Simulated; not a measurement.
# BaZn2P2: one candidate structure

Aim: relax BaZn2P2 from this start, structure reported for this formula (I4/mmm, No. 139), and see where it ends.

Program: an electronic-structure code. Level of theory: DFT PBE, scalar-relativistic, plane waves, PAW. These are calculated values, not measurements.

## Step 1: The starting structure

Symmetry: I4/mmm, No. 139, tetragonal system. The conventional cell has a = 4.019 Å, b = 4.019 Å, c = 13.228 Å, α = 90.00°, β = 90.00°, γ = 90.00°. Around Ba (site symmetry 4/mmm) lie 8 P at 3.39 Å and 8 Zn at 3.87 Å. Around Zn (site symmetry -4m2) lie 4 P at 2.49 Å and 4 Zn at 2.84 Å. P (site symmetry 4mm) has 4 Zn at 2.49 Å and 4 Ba at 3.39 Å in its first shell of neighbours.

Coordinates:

```
CELL_PARAMETERS angstrom
-2.00950 2.00950 6.61400
2.00950 -2.00950 6.61400
2.00950 2.00950 -6.61400
ATOMIC_POSITIONS crystal
Ba 0.00000 0.00000 0.00000
Zn 0.75000 0.25000 0.50000
Zn 0.25000 0.75000 0.50000
P 0.36070 0.36070 0.00000
P 0.63930 0.63930 0.00000
```

## Step 2: Probe: one point at the start

File input.yaml:

```yaml
crystal:
  lattice:
    - [-2.0095, 2.0095, 6.614]
    - [2.0095, -2.0095, 6.614]
    - [2.0095, 2.0095, -6.614]
  atoms:
    - { symbol: Ba, position: [0.0, 0.0, 0.0] }
    - { symbol: Zn, position: [0.75, 0.25, 0.5] }
    - { symbol: Zn, position: [0.25, 0.75, 0.5] }
    - { symbol: P, position: [0.3607, 0.3607, 0.0] }
    - { symbol: P, position: [0.6393, 0.6393, 0.0] }
basis:
  ecutwfc: 420
kpoints:
  mp_grid: { grid: [6, 6, 6] }
hamiltonian:
  xc: pbe
scf:
  occupations: { method: gaussian, width: 0.1 }
  lower_state_search: "off"
output:
  forces: true
  stress: true
  eigenvalues: true
```

On the command line:

```console
> dft run input.yaml --threads 1 --pin off --max-ram 2560MiB --backend cpu --events-out ev --progress --plain --runs-dir out
```

Output:

```text
Warning: RAYON_NUM_THREADS=1 ignored (pool sized by the plan → 1); use --threads N
basis.fft_grid_basis auto: the FFT boxes are laid along the combinations [[1, 0, 1], [0, 1, 1], [0, 0, 1]] of the cell's own vectors, 4.019, 4.019 and 7.199 Å long. The dense box has 27×27×50 points. Along the cell's own vectors, as sized, it would have 50×50×50, 3.43 times as many. Of the 16 symmetry operations that the crystal satisfies within crystal.symmetry.tolerance (time reversal apart; of a slab, those that keep its plane) the dense box along the cell's own vectors carries 16, and the one as laid loses 12 of those. basis.fft_grid_basis: typed keeps the cell's own vectors: state it where this run's energies or levels are differenced outside the engine with another run's, or held beside a run that keeps those vectors.
Engine: dft, aarch64-unknown-linux-gnu
Pseudopotentials: kind: paw
Pseudopotential: Ba, paw, valence charge 10, recommended cutoff 420 eV (normal), Ba.paw
Pseudopotential: Zn, paw, valence charge 12, recommended cutoff 420 eV (normal), Zn.paw
Pseudopotential: P, paw, valence charge 5, recommended cutoff 420 eV (normal), P.paw
Functional definition: PBE
  parameter kappa = 0.804
  parameter beta = 0.06672455060314922
  exchange = pbe_x(kappa = kappa, mu = beta*pi^2/3)
  correlation = pbe_c(beta = beta)
Crystal: 5 atoms, lattice volume = 106.832 Å³
Basis set: ecut = 420 eV, 2083 PW (Γ), FFT grids on a1+a3, a2+a3, a3, exchange–correlation on 54×54×100 points (8 copies of the dense FFT grid, shifted against one another)
Bands: 27, of which v1, the nominal top of the filled ones, is band 22 counted from 1 (21 counted from 0)
Symmetry: 16 space group operations
Space group: I4/mmm (ITA 139), of the structure as read, at distance tolerance 4.7e-5 Å
k-points: 30 of 216
Non-local potential: Ba, projectors of the file, l = 0: 3, l = 1: 2, l = 2: 2, l = 3: 2
Non-local potential: Zn, projectors of the file, l = 0: 2, l = 1: 2, l = 2: 3, l = 3: 1
Non-local potential: P, projectors of the file, l = 0: 2, l = 1: 2, l = 2: 2
PAW form: soft (Blöchl's): semilocal exchange-correlation on the pseudo side does not see the compensation charge
PAW one-centre angular grid: Ba, 194 points (default); XC on 64 Gauss nodes
PAW one-centre angular grid: Zn, 590 points (default); XC on 64 Gauss nodes
PAW one-centre angular grid: P, 110 points (default); XC on 64 Gauss nodes
Initial density: superposition of atomic densities (neutral atoms: chi_scale 0, normalization atom), corrected by the library's trained network
Initial wavefunctions: pseudopotential atomic-orbital guess
Functional: x = pbe(κ = 0.804, μ = 0.2195149727645171), c = pbe(β = 0.06672455060314922)
SCF iter   1: F=—  HF=-14102.363193 eV  |F-HF|=—  |Δ(HF+E_count)|=         —  Δρ=1.72e-3  dr2=6.19e-3  ethr=1.77e-3  ⟨swp⟩=8.5  Hψ=4613  notcnv=0
preconditioner: auto → Kerker (q_TF=auto, 2.353 Å⁻¹)  [metal: Δε(μ)=0.073 eV  Ē_g=9.802 eV  σ=0.100 eV  W_gap=0.39  n_scr=24 (ndim 8)  ℏωp=23.3 eV  f_vac=0.000  D(μ)=0.17/eV (n_scr^D=0)]
SCF iter   2: F=—  HF=-14102.362159 eV  |F-HF|=—  |Δ(HF+E_count)|=   1.03e-3  Δρ=1.15e-3  dr2=2.33e-3  ethr=1.41e-5  ⟨swp⟩=2.2  Hψ=1615  notcnv=0
SCF iter   3: F=—  HF=-14102.362174 eV  |F-HF|=—  |Δ(HF+E_count)|=   1.50e-5  Δρ=5.58e-4  dr2=4.32e-4  ethr=5.30e-6  ⟨swp⟩=2.4  Hψ=1317  notcnv=0
SCF iter   4: F=—  HF=-14102.362102 eV  |F-HF|=—  |Δ(HF+E_count)|=   7.18e-5  Δρ=2.57e-4  dr2=1.30e-4  ethr=9.81e-7  ⟨swp⟩=2.0  Hψ=1242  notcnv=0
SCF iter   5: F=—  HF=-14102.362086 eV  |F-HF|=—  |Δ(HF+E_count)|=   1.59e-5  Δρ=1.71e-4  dr2=6.61e-5  ethr=2.96e-7  ⟨swp⟩=2.0  Hψ=1130  notcnv=0
SCF iter   6: F=—  HF=-14102.362103 eV  |F-HF|=—  |Δ(HF+E_count)|=   1.66e-5  Δρ=3.86e-5  dr2=4.17e-6  ethr=1.50e-7  ⟨swp⟩=2.9  Hψ=1452  notcnv=0
SCF iter   7: F=—  HF=-14102.362103 eV  |F-HF|=—  |Δ(HF+E_count)|=   4.88e-7  Δρ=1.02e-5  dr2=4.62e-7  ethr=9.49e-9  ⟨swp⟩=2.0  Hψ=995  notcnv=0
SCF iter   8: F=-14102.362103 eV  HF=-14102.362103 eV  |F-HF|=4.65e-8  |Δ(HF+E_count)|=   3.71e-9  Δρ=3.73e-6  dr2=6.28e-8  ethr=2.27e-10  ⟨swp⟩=10.0  Hψ=4272  notcnv=0
SCF 1 converged in 8 iterations: F = -14102.362103 eV  dr2 = 6.28e-8
SCF converged after 8 iterations
Free energy (F): -14102.362103 eV
Harris-Foulkes:  -14102.362103 eV  (|F-HF|=4.65e-8)
Internal energy: -14102.361284 eV  (E = F + TS)
E sigma→0 (E₀):  -14102.361694 eV
Entropy (-TS):   -0.000819 eV (-0.164 meV/atom)
Fermi energy:    9.233440 eV
--- Per-component energies (eV) ---
  E_band       = 53.741420
  E_kinetic    = 571.527704
  E_local      = -4633.083659  (includes V_loc(G=0)·N_el)
  E_nonlocal   = 1349.680690
  E_hartree    = 1984.682788
  E_xc         = -567.443003
  E_vxc        = -363.809851  (∫ρ·V_xc dr)
  E_paw        = -10017.499605  (= ΣΔE_a)
  E_vpaw       = -839.928388  (= ΣTr[D̂ρ^β])
  E_aug_tail   = -0.000707  (compensation charges beyond the density's cutoff)
  E_ewald      = -2790.225491
  E_smearing   = -0.000819  (= −TS)
  E_closure    = -0.000000  (closes the sum)
  Σ components = -14102.362103   (vs F -14102.362103, Δ=0.00e0)
--- Forces (eV/Å), atoms counted from 1 ---
  atom   1  Ba     0.00000000     0.00000000     0.00000000
  atom   2  Zn    -0.00000000     0.00000000     0.00000000
  atom   3  Zn     0.00000000    -0.00000000    -0.00000000
  atom   4  P     -0.00000000    -0.00000000    -0.00236469
  atom   5  P      0.00000000    -0.00000000     0.00236469
  max |Σ_I F_I| component: 8.85e-17 eV/Å
--- Stress (GPa, compression-positive) ---
        0.480452      -0.000000      -0.000000
       -0.000000       0.480452      -0.000000
       -0.000000      -0.000000       0.248879
  P = ⅓ Tr σ = 0.4033 GPa (4.033 kbar)
--- Band table (eV; the first three rows and the last of 30) ---
  k-point 0: bands = ["-18.7813", "-4.2489", "-3.7376", "-3.7376", "-2.4379", "-0.6172", "1.6505", "1.7167", "1.7828", "1.7828", "2.1083", "2.2043", "2.2043", "2.2845", "2.3883", "2.6252", "4.4590", "6.7383", "6.7383", "9.1004", "9.1004", "9.3668", "9.7074", "10.2035", "11.2298", "11.6993", "12.2077"]
  k-point 1: bands = ["-18.7550", "-4.1417", "-4.0176", "-3.8893", "-1.9480", "-0.7038", "1.6464", "1.8153", "1.8695", "1.8855", "1.9432", "2.2062", "2.2379", "2.3196", "2.4291", "2.4292", "4.6869", "5.6359", "6.3792", "7.7986", "8.0289", "9.0155", "11.2562", "11.9361", "11.9603", "12.6021", "12.6695"]
  k-point 2: bands = ["-18.7033", "-4.2737", "-4.1745", "-3.9621", "-1.1816", "-0.7539", "1.5987", "1.8677", "1.9586", "1.9943", "2.0868", "2.1712", "2.1803", "2.2180", "2.2859", "2.5259", "4.3800", "4.6397", "5.8159", "6.9762", "7.0604", "8.2248", "11.1326", "11.3723", "11.4748", "11.8489", "13.4317"]
  k-point 29: bands = ["-18.7811", "-4.3888", "-3.7374", "-3.7374", "-1.8481", "-1.1272", "1.6506", "1.7697", "1.7697", "1.8123", "1.8189", "2.2040", "2.2040", "2.2814", "2.3883", "2.6252", "5.8638", "6.9381", "6.9381", "6.9876", "8.8125", "8.8125", "9.2148", "10.2436", "11.8820", "12.4943", "13.0415"]
```

Run time: 8.1 s. Hardware: 1 thread of Arm Neoverse V1, shared host; peak memory 0.39 GiB.

The probe gives pressure 0.4 GPa, largest force 0.00 eV/Å, gap on this mesh none (metal). By this gap the next run takes a mesh of 14×14×14.

[end of part 1 of 2]
